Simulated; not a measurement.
# ZrAsRu: computed properties

The calculation used an electronic-structure code, DFT r2SCAN, scalar-relativistic, plane waves, PAW.

Plane waves to 500 eV, a k mesh through Γ of 6×6×10 on the computed 9-atom cell and Gaussian smearing (0.10 eV); no spin polarisation.

The structure is relaxed at this level of theory with its symmetry kept. Whether it is the stable form of this composition wasn't checked.

Symmetry: P-62m, No. 189, hexagonal system. Conventional cell: a = 6.590 Å, b = 6.590 Å, c = 3.926 Å, α = 90.00°, β = 90.00°, γ = 120.00°. Zr (site symmetry m2m) is surrounded by 5 As at 2.76 to 2.79 Å and 6 Ru at 2.97 to 3.10 Å. As (site symmetry -62m) is surrounded by 6 Ru at 2.54 Å and 3 Zr at 2.76 Å. As (site symmetry -6) has 3 Ru at 2.54 Å and 6 Zr at 2.79 Å as nearest neighbours. Ru (site symmetry m2m) has 4 As at 2.54 Å and 2 Ru at 2.79 Å as nearest neighbours.

- Volume per atom: 16.41 Å³
- Formation energy from the elements' standard states (uncorrected): -0.947 eV/atom
- Generalised Kohn–Sham band gap: none (metal)
- Density of states at the Fermi level: 8.86 states/eV per cell
- Löwdin character within 0.5 eV of the Fermi level: Ru 4d 43 %, Zr 4d 42 %, As 4p 9 %
- Bulk modulus: 200 GPa
- Its pressure derivative: 4.6
- Bader charges (e): Zr (3 in the cell) 1.60, As (1 in the cell) -0.60, As (2 in the cell) -1.22, Ru (3 in the cell) -0.59

Cost: 6 runs of about 48 core-minutes in all, on Arm Neoverse V1 (shared hosts).